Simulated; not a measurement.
## LiBi under pressure

The calculation used DFT PBEsol, scalar-relativistic, plane waves, PAW. Settings: 420 eV cutoff, 12×12×10 k-mesh, Gaussian smearing of 0.10 eV, no spin polarisation.

Starting point, cell and atoms relaxed:

```
Li Bi
1.0
     3.29686    0.00000    0.00000
     0.00000    3.29686    0.00000
     0.00000    0.00000    4.26863
Li Bi
1 1
Cartesian
  1.6484 1.6484 2.1343
  0.0000 0.0000 0.0000
```

Cell and atoms are relaxed at each pressure within the symmetry of the start, at zero temperature, so transitions that lower the symmetry aren't seen. The k-mesh given is that at zero pressure and may differ at others. a, b and c are the lengths of the cell vectors above. The axial ratios are soft, so the single lengths don't run smoothly.

Spin–orbit coupling is left out, which can shift energies with elements as heavy as these.

```
P (GPa) V (Å³/atom) V/V0  a (Å) b (Å) c (Å)
     -2        24.64  1.062  3.343  3.343  4.408
      0        23.20  1.000  3.297  3.297  4.269
      2        21.91  0.944  3.306  3.306  4.010
      5        20.64  0.890  3.280  3.280  3.837
     10        19.29  0.832  3.190  3.190  3.792
     20        17.23  0.743  3.210  3.210  3.344
     40        15.06  0.649  3.111  3.111  3.111
```

Task: Does the structure keep its space group?

Result: No: P4/mmm (123) at -2 GPa, P4/mmm (123) at 0 GPa, P4/mmm (123) at 2 GPa, P4/mmm (123) at 5 GPa, P4/mmm (123) at 10 GPa, P4/mmm (123) at 20 GPa, Pm-3m (221) at 40 GPa.

Task: Which cell vector or vectors give way most up to 40 GPa?

Result: c: the changes are a -5.6 %, b -5.6 %, c -27.1 %.

Timing: 7 of the runs behind this (inputs of 2 atoms) took 25 to 66 s of wall time each (median 46 s), on one thread (processor not recorded). Of these: PBEsol cell relaxation, 25 s. The program was a development build.
